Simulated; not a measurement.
Runs of the program on SiGe. Symmetry: P6_3mc, No. 186, hexagonal system. Conventional cell: a = 3.904 Å, b = 3.904 Å, c = 6.451 Å, α = 90.00°, β = 90.00°, γ = 120.00°. Ge (site symmetry 3m) has 4 Si at 2.40 to 2.41 Å as nearest neighbours. Around Si (site symmetry 3m) lie 4 Ge at 2.40 to 2.41 Å. The cell comes from a database or a generator and needn't be the stable form of this composition.

```tsv
share of exact exchange	gap on the mesh (eV)	pressure (GPa)	largest force (eV/Å)
0.05	0.56	2.1	0.03
0.2	(b)	0.9	0.03
0.15	0.79	(a)	0.03
0.1	(c)	1.7	0.03
```

Alike in all rows: task single point; level HSE06 form with a typed share of exact exchange; potentials or basis built-in PAW; no spin polarisation; cell as given; k mesh 4 × 4 × 2; cutoff (eV) 420; smearing fermi-dirac 0.05 eV; the mesh is coarse, so values aren't converged.

**Question.** Estimate the missing entries.

**Answer.** (a) 1.3; (b) 0.91; (c) 0.67.

Caveats: all runs use coarse meshes; the PAW data sets come from PBE, with cores solved anew for the run's functional, which leaves a small shift of forces and pressure; the thresholds are loose for stress.

A k mesh can miss the band edges, and the runs leave out spin-orbit coupling on Ge.

Run times: 4 timed runs behind this (inputs of 4 atoms) took 26 to 32 s of wall time each, on 2 threads of Intel Xeon at 2.7 GHz. Launch command: `dft run input.yaml --threads 2 --pin off --max-ram 5632MiB --backend cpu --events-out ev --progress --plain --runs-dir out`. The hosts were shared, and the program was a development build.
